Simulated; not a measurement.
A 2-atom cell of KCl (Fm-3m) from a materials database (r2SCAN geometry), in the program:

```cif
data_structure
_symmetry_space_group_name_H-M 'Fm-3m'
_symmetry_Int_Tables_number 225
_cell_length_a 6.2898
_cell_length_b 6.2898
_cell_length_c 6.2898
_cell_angle_alpha 90.000
_cell_angle_beta 90.000
_cell_angle_gamma 90.000
_cell_volume 248.83
loop_
_atom_site_label
_atom_site_type_symbol
_atom_site_symmetry_multiplicity
_atom_site_Wyckoff_symbol
_atom_site_fract_x
_atom_site_fract_y
_atom_site_fract_z
_atom_site_occupancy
K1 K 4 a 0.00000 0.00000 0.00000 1
Cl1 Cl 4 b 0.50000 0.00000 0.00000 1
```

G0W0@PBE with 460 empty bands, a screening cutoff of 220 eV and a 6×6×6 mesh (PAW, contour deformation) gives 8.025 eV over the mesh points, from a PBE gap of 5.194 eV; it sums over 468 bands with 459 plane waves in the screening and a wave cutoff of 420 eV. The G0W0 figures hold for the stated bands, cutoff and mesh and aren't extrapolated. No spin polarisation and no zero-point or thermal motion.

Q: Estimate the gap with starting point r2SCAN.

A: 8.382 eV (+0.357 eV), from a Kohn-Sham gap of 5.831 eV.

Q: Estimate the gap with potentials of the kind norm-conserving.

A: 8.028 eV (+0.003 eV), from a Kohn-Sham gap of 5.195 eV.

Time and hardware: 3 timed runs behind this (inputs of 2 atoms) took 57 s to 2.2 min of wall time each, on one NVIDIA H100 GPU, with 4 threads of AMD EPYC 7R13 (Zen 3). The hosts were shared, so the times are rough. The program was a development build.
